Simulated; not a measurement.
Crystal: ZrH.

```
Zr H
1.0
     3.24279    0.00000    0.00000
     0.00000    3.24279    0.00000
     0.00000    0.00000    4.94800
Zr H
2 2
Direct
  0.50000 0.00000 0.50000
  0.00000 0.50000 0.00000
  0.00000 0.00000 0.25000
  0.00000 0.00000 0.75000
```

```yaml
Program: an electronic-structure code
Task: single point
Functional: PBE
Potentials_or_basis: built-in PAW
Cutoff: "420 eV (not typed: the program's choice for these potentials)"
k_mesh: 8 × 8 × 6
Occupations: fermi-dirac, width 0.05 eV
Spin: no spin polarisation
```

On this cell: pressure 1.0 GPa; largest force under 0.003 eV/Å; band gap on the k mesh none (metal or under the smearing width).

The same run follows on a disturbed copy (atoms moved at random, drawn with an rms of 0.05 Å):

```
Zr H
1.0
     3.24279    0.00000    0.00000
     0.00000    3.24279    0.00000
     0.00000    0.00000    4.94800
Zr H
2 2
Direct
  0.50701 0.00800 0.49133
  0.99378 0.48018 0.99715
  0.99564 0.99883 0.26021
  0.98597 0.99454 0.75378
```

Q: What does the disturbed cell give?

A: The energy (extrapolated to zero smearing) moves by +14.4 meV/atom; pressure 1.4 GPa; largest force 0.727 eV/Å; band gap on the k mesh none (metal or under the smearing width).

Forces on the atoms (eV/Å):
```
Zr  -0.502 -0.237  0.470
Zr   0.062  0.563  0.181
H    0.197 -0.162 -0.431
H    0.244 -0.163 -0.219
```

Stress tensor (GPa, compression positive):
```
1.57 0.01 0.10
0.01 0.24 0.13
0.10 0.13 2.43
```

Time and hardware: of two timed runs behind this (PBE single point; inputs of 4 atoms), the shorter needed 1.2 s of wall time and the longer 5 s, on 2 threads of Intel Xeon Platinum 8375C (Ice Lake). Launch command: `dft run input.yaml --threads 2 --pin off --max-ram 5120MiB --backend cpu --events-out ev --progress --plain --runs-dir out`. The hosts were shared with other jobs. The program was a development build.
